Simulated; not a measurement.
Ti3AlC, 5 atoms in the cell. Symmetry: Pm-3m, No. 221, cubic system. Conventional cell: a = 4.170 Å, b = 4.170 Å, c = 4.170 Å, α = 90.00°, β = 90.00°, γ = 90.00°. Ti (site symmetry 4/mmm) has 2 C at 2.08 Å as nearest neighbours. Al (site symmetry m-3m) is surrounded by 12 Ti at 2.95 Å. Around C (site symmetry m-3m) lie 6 Ti at 2.08 Å. The cell comes from a database or a generator and needn't be the stable form of this composition.

* Program: an electronic-structure code
* Task: relaxation of cell and atoms
* Functional: PBE
* Potentials or basis: built-in PAW
* Cutoff: 420 eV (not typed: the program's choice for these potentials)
* k mesh: 5 × 5 × 5
* Occupations: fermi-dirac, width 0.05 eV
* Spin: no spin polarisation

Potentials or basis: built-in PAW.

Command:

```sh
$ dft run input.yaml --threads 2 --pin off --max-ram 5632MiB --backend cpu --events-out ev --progress --plain --runs-dir out
```

Hardware: 2 threads of Arm Neoverse V1, on a shared host.

Question: Estimate the wall time of this run.

Answer: Run time: 3.6 s on 2 threads of Arm Neoverse V1 (shared host), peak memory 0.34 GiB. Counts: scf iterations 24, plane waves 1365, k points 10, bands 27, ion steps 4.
